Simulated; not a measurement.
Input and command of a calculation (plane waves; scalar-relativistic PAW potentials unless the input names others):

```yaml
crystal:
  lattice:
    - [3.1375379784, 0.0, 0.0]
    - [-1.5687689892, 2.7171875946, 0.0]
    - [0.0, 0.0, 5.4133862943]
  atoms:
    - { symbol: Hf, position: [0.6666666667, 0.3333333333, 0.75] }
    - { symbol: Hf, position: [0.3333333333, 0.6666666667, 0.25] }
    - { symbol: "N", position: [0.0, 0.0, 0.0] }
    - { symbol: "N", position: [0.0, 0.0, 0.5] }
basis:
  ecutwfc: 420
kpoints:
  mp_grid: { grid: [18, 18, 8] }
hamiltonian:
  xc: pbe
  dispersion: d3bj
scf:
  occupations: { method: gaussian, width: 0.1 }
  max_iter: 50
output:
  forces: true
  eigenvalues: true
  stress: true
magnetization:
  spin_polarized: [1, 2]
```

```bash
dft run input.yaml --threads 1 --pin off --max-ram 2560MiB --backend cpu --events-out ev --progress --plain --runs-dir out
```

**Question.** What will the program do with this input?

**Answer.** The program refuses it, because of a value of the wrong type (magnetization.spin_polarized: not typed → [1, 2]). Without that key it is accepted.

Abridged log:
```
Error: YAML parse error: error: line 26 column 19: expected string scalar
  --> <input>:26:19
   |
24 |   stress: true
25 | magnetization:
26 |   spin_polarized: [1, 2]
   |                   ^ expected string scalar
```